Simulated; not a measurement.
YSb: enthalpy against pressure

YSb, Fm-3m, a = 6.209 Å. The structure is a COD entry; whether it is the stable form wasn't checked. The program: r2SCAN, PAW, 500 eV, Γ-centred 12×12×12 mesh on 2 atoms, Gaussian smearing 0.10 eV; no spin polarisation. Cell and atoms are relaxed at each pressure, and no other structure is tried, so the rows at high pressure may lie past a change of phase. y is the enthalpy over the state at zero pressure; there V0 = 29.927 Å³/atom. The pressures are the targets, met within 0.07 GPa.

| P (GPa) | y (eV/atom) |
| --- | --- |
| -3.0 | -0.5748 |
| 0.0 | 0.0000 |
| 3.0 | 0.5479 |
| 8.0 | 1.4149 |
| 15.0 | 2.5545 |
| 30.0 | ? |
| 60.0 | 8.7301 |

Task: Fit y = c1 P + c2 P² + c3 P³ to the other rows, say what c1 and c2 mean, and predict the missing value.

Result: Least squares on the rows shown. y = 0.18657 P − 0.0012266 P² + 9.0372×10⁻⁶ P³. Since dH/dP = V, c1 is V0: 0.18657 eV/GPa × 160.2 = 29.889 Å³ against 29.927; c2 = −V0/(2B0) gives B0 = 76 GPa, where a Birch–Murnaghan fit to the volumes of the same runs (not shown) gives 63 GPa: a cubic over this range folds the higher terms into c2. Above P = −c2/(3 c3) = 45 GPa the cubic's slope, the volume, would rise with pressure, so the form fails there. At P = 30.0 the fit asked for gives 4.7372 eV/atom. The run gave 4.7908 eV/atom, so the fit is 0.0536 eV/atom too low, 0.58 % of the span of the series, against an rms of 0.0025 eV/atom on the fitted rows. With a term in P⁴ added, a fit to the same known rows predicts 4.8326 eV/atom, a smaller miss on the other side.

The mesh isn't the same in all rows (12×12×12, 14×14×14).

Cost: 7 of the runs behind this (inputs of 2 atoms) needed 39 s to 1.7 min of wall time each (median 47 s), on one thread of Arm Neoverse V1 or Intel Xeon at 2.5 GHz (Skylake/Cascade Lake). For example: r2SCAN cell relaxation, 1.7 min. Launch command: `dft run input.yaml --threads 1 --pin off --max-ram 2560MiB --backend cpu --events-out ev --progress --plain --runs-dir out`. The hosts were shared, and the program was a development build.
